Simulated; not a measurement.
## ScCo3B2 (P6/mmm)

Theory: DFT PBEsol, scalar-relativistic, plane waves, PAW.

Cutoff 420 eV; k points 12×12×12 on the computed 6-atom cell (Γ-centred); Gaussian smearing, width 0.10 eV; no spin polarisation.

The structure is relaxed at this level of theory with its symmetry kept. Whether it is the stable form of this composition wasn't checked.

It takes space group P6/mmm (No. 191, hexagonal). Conventional cell: a = 4.843 Å, b = 4.843 Å, c = 2.932 Å, α = 90.00°, β = 90.00°, γ = 120.00°. Sc (site symmetry 6/mmm) has 6 B at 2.80 Å and 12 Co at 2.83 Å and 2 Sc at 2.93 Å as nearest neighbours. Co (site symmetry mmm) is surrounded by 4 B at 2.03 Å. B (site symmetry -6m2) is surrounded by 6 Co at 2.03 Å.

```
Volume per atom                                                   : 67.0 bohr³
Formation energy from the elements' standard states (uncorrected) : -0.613 eV/atom
Kohn–Sham band gap                                                : none (metal)
Density of states at the Fermi level                              : 3.13 states/eV per cell
Löwdin character within 0.5 eV of the Fermi level                 : Co 3d 74 %, B 2p 11 %, Sc 3d 9 %
Bulk modulus                                                      : 242 GPa
Its pressure derivative                                           : 4.2
Bader charges (e)                                                 : Sc (1 in the cell) 1.52, Co (3 in the cell) -0.29, B (2 in the cell) -0.32
```

A ferromagnetic start lost its moments in a first run, so spin was left out; other magnetic orders weren't tried.

Cost: 6 runs of about 15 core-minutes in all, on Arm Neoverse N1 (shared hosts).